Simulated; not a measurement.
Input and command of a plane-wave DFT calculation:

```yaml
crystal:
  lattice:
    - [4.669998468, -2.071, 0.0]
    - [4.669998468, 2.071, 0.0]
    - [-1.763559176, 0.0, 5.583089112]
  atoms:
    - { symbol: Ti, position: [0.0, 0.0, 0.5], spin: 1.0 }
    - { symbol: Ti, position: [0.336, 0.336, 0.164], spin: 1.0 }
    - { symbol: Ti, position: [0.664, 0.664, 0.836], spin: 1.0 }
    - { symbol: Ti, position: [0.34, 0.34, 0.6666], spin: 1.0 }
    - { symbol: Ti, position: [0.66, 0.66, 0.3334], spin: 1.0 }
    - { symbol: O, position: [0.181, 0.181, 0.324] }
    - { symbol: O, position: [0.819, 0.819, 0.676] }
    - { symbol: O, position: [0.165, 0.165, 0.819] }
    - { symbol: O, position: [0.835, 0.835, 0.181] }
    - { symbol: O, position: [0.5, 0.5, 0.0] }
basis:
  ecutwfc: 420
kpoints:
  mp_grid: { grid: [6, 6, 4] }
hamiltonian:
  xc: pbe
scf:
  occupations: { method: gaussian, width: 0.1 }
output:
  forces: true
  stress: true
  eigenvalues: true
  populations: true
magnetization:
  spin_polarized: true
```

```bash
dft run input.yaml --threads 2 --pin off --max-ram 5120MiB --backend cpu --events-out ev --progress --plain --runs-dir out
```

Processor: Intel(R) Xeon(R) Processor @ 2.50GHz (Skylake/Cascade Lake), 2 threads, on a host shared with other jobs.

**Question.** Estimate time, memory and problem size.

**Answer.** About 78 s on 2 threads of Intel(R) Xeon(R) Processor @ 2.50GHz (Skylake/Cascade Lake), on a shared host, peak memory 0.72 GiB. It solves 58 bands at 47 k points (the mesh reduced by symmetry) with about 2097 plane waves, in 16 SCF iterations.
